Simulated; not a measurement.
## Ideal shear of a crystal plane in K3Sb

These are results of DFT PBE, scalar-relativistic, plane waves, PAW, not measurements. Settings: plane waves to 420 eV, k-mesh 6×6×3 (Γ-centred), Gaussian smearing 0.03 eV. No spin polarisation. Energies are free energies at this smearing, counted from the undisturbed cell; pressure is positive in compression.

Zero of the scan (relaxed at this level; it needn't be the usual structure):

```
K Sb
1.0
    -6.12311    0.00000    0.00000
    -3.06156   -5.30277    0.00000
     0.00000    0.00000   10.87231
K Sb
6 2
Direct
  0.00000 0.00000 0.08440
  0.00000 0.00000 0.58440
  0.33333 0.33333 0.41555
  0.66667 0.66667 0.91555
  0.33333 0.33333 0.75325
  0.66667 0.66667 0.25325
  0.33333 0.33333 0.08440
  0.66667 0.66667 0.58440
```

The cut lies on the cell's a–b face, a (0 0 1) plane (indices in the standard cell, whose axes needn't be the Cartesian ones shown) of area 32.47 Å², between layers 1.84 Å apart. Vector c is tilted by f times 1·a + 0·b (length 6.123 Å) with the atoms' Cartesian places fixed: one unrelaxed fault a cell. The traction is dγ/du, the slope of γ against the slip u in Å. Some rows repeat others by symmetry and weren't run.

```
     f  γ (mJ/m²) traction (GPa)
0.0000          0             0.0
0.1000         47             1.7
0.2000        227             4.4
0.3000        597             7.5
0.4000       1071             6.9
0.5000       1308             0.0
0.6000       1071            -6.9
0.7000        597            -7.5
0.8000        227            -4.4
0.9000         47            -1.7
```

**Question.** Read off the first barrier and the stress needed to climb it, and compare with Frenkel's sinusoid.

**Answer.** The first sampled maximum lies at f = 0.500, a slip of 3.06 Å, with γ ≈ 1308 mJ/m², which stands in for the unstable fault energy γ_us, and the steepest sampled slope before it is 7.5 GPa. A sinusoid γ = γ_us sin²(πu/λ) with its maximum there has λ = 6.12 Å and a largest slope πγ_us/λ = 6.7 GPa (1 mJ/m² per Å = 0.01 GPa). The stand-in is too high: the stress and forces give a traction of 9.6 GPa across the line at this point, so it is no saddle, and slip that bends off the line crosses lower.

**Question.** Is there a metastable fault on this line?

**Answer.** Apart from points where γ returns to about zero, no local minimum shows among the samples, so at this sampling the line offers no fault for a dislocation to split on; a fault can still lie off the line.

The cut is rigid; relaxing the faces lowers these energies and usually the stresses.

Cost: 6 runs of about 7.2 core-minutes in all, on Arm Neoverse V2 (shared hosts).